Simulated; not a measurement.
# Time and memory for Sc₂Cu₂Ge₄O₁₃

```yaml
crystal:
  lattice:
    - [4.981419, 0.0, 0.0]
    - [0.0, 8.872205, 0.0]
    - [-1.314038, 0.0, 12.369969]
  atoms:
    - { symbol: Sc, position: [0.953871, 0.061782, 0.627191] }
    - { symbol: Sc, position: [0.046129, 0.561782, 0.372809] }
    - { symbol: Sc, position: [0.046129, 0.938218, 0.372809] }
    - { symbol: Sc, position: [0.953871, 0.438218, 0.627191] }
    - { symbol: Cu, position: [0.9528, 0.997709, 0.877116], spin: 1.0 }
    - { symbol: Cu, position: [0.0472, 0.497709, 0.122884], spin: 1.0 }
    - { symbol: Cu, position: [0.0472, 0.002291, 0.122884], spin: 1.0 }
    - { symbol: Cu, position: [0.9528, 0.502291, 0.877116], spin: 1.0 }
    - { symbol: Ge, position: [0.602002, 0.75, 0.514838] }
    - { symbol: Ge, position: [0.397998, 0.25, 0.485162] }
    - { symbol: Ge, position: [0.390257, 0.75, 0.992735] }
    - { symbol: Ge, position: [0.609743, 0.25, 0.007265] }
    - { symbol: Ge, position: [0.324806, 0.75, 0.751123] }
    - { symbol: Ge, position: [0.675194, 0.25, 0.248877] }
    - { symbol: Ge, position: [0.490841, 0.75, 0.232981] }
    - { symbol: Ge, position: [0.509159, 0.25, 0.767019] }
    - { symbol: O, position: [0.802603, 0.416997, 0.004399] }
    - { symbol: O, position: [0.197397, 0.916997, 0.995601] }
    - { symbol: O, position: [0.197397, 0.583003, 0.995601] }
    - { symbol: O, position: [0.802603, 0.083003, 0.004399] }
    - { symbol: O, position: [0.290111, 0.75, 0.432806] }
    - { symbol: O, position: [0.709889, 0.25, 0.567194] }
    - { symbol: O, position: [0.875623, 0.415353, 0.252433] }
    - { symbol: O, position: [0.124377, 0.915353, 0.747567] }
    - { symbol: O, position: [0.124377, 0.584647, 0.747567] }
    - { symbol: O, position: [0.875623, 0.084647, 0.252433] }
    - { symbol: O, position: [0.207232, 0.417048, 0.494802] }
    - { symbol: O, position: [0.792768, 0.917048, 0.505198] }
    - { symbol: O, position: [0.792768, 0.582952, 0.505198] }
    - { symbol: O, position: [0.207232, 0.082952, 0.494802] }
    - { symbol: O, position: [0.553388, 0.75, 0.87273] }
    - { symbol: O, position: [0.446612, 0.25, 0.12727] }
    - { symbol: O, position: [0.211243, 0.25, 0.676465] }
    - { symbol: O, position: [0.788757, 0.75, 0.323535] }
    - { symbol: O, position: [0.452338, 0.25, 0.346999] }
    - { symbol: O, position: [0.547662, 0.75, 0.653001] }
    - { symbol: O, position: [0.365277, 0.25, 0.893441] }
    - { symbol: O, position: [0.634723, 0.75, 0.106559] }
    - { symbol: O, position: [0.713815, 0.087344, 0.758406] }
    - { symbol: O, position: [0.286185, 0.587344, 0.241594] }
    - { symbol: O, position: [0.286185, 0.912656, 0.241594] }
    - { symbol: O, position: [0.713815, 0.412656, 0.758406] }
magnetization:
  spin_polarized: true
kpoints:
  mp_grid: { grid: [5, 3, 2] }
scf:
  occupations: { method: fermi_dirac, width: 0.02 }
hamiltonian:
  xc: pbe
  pseudopotentials: { kind: paw }
output:
  forces: true
  stress: true
  populations: true
  efg:
    quadrupole_moments_barn: { Sc: -0.22, Cu: -0.22, Ge: -0.196, O: -0.02558 }
    contact_densities: true
relax:
  f_tol: 0.02
  max_steps: 60
```

```sh
dft run input.yaml --threads 4 --pin off --max-ram 8192MiB --backend cpu --events-out ev --progress --plain --runs-dir out
```

It runs on 4 threads of Intel Xeon 6975P-C (Granite Rapids) (x86_64; 16 cores open to the job, memory cap 8.0 GiB, no GPU), a shared host with a load of 0.6 a core.

(1) How much time and memory should be set aside?

Answers

(1) About 2.1 min of wall time (7.9 min of CPU time) and 4.4 GiB. The run holds 388 valence electrons in 238 bands, about 10689 plane waves a k-point and 12 irreducible k-points, and took 29 SCF iterations, over 3 ionic steps. Times on a shared host vary by tens of per cent.
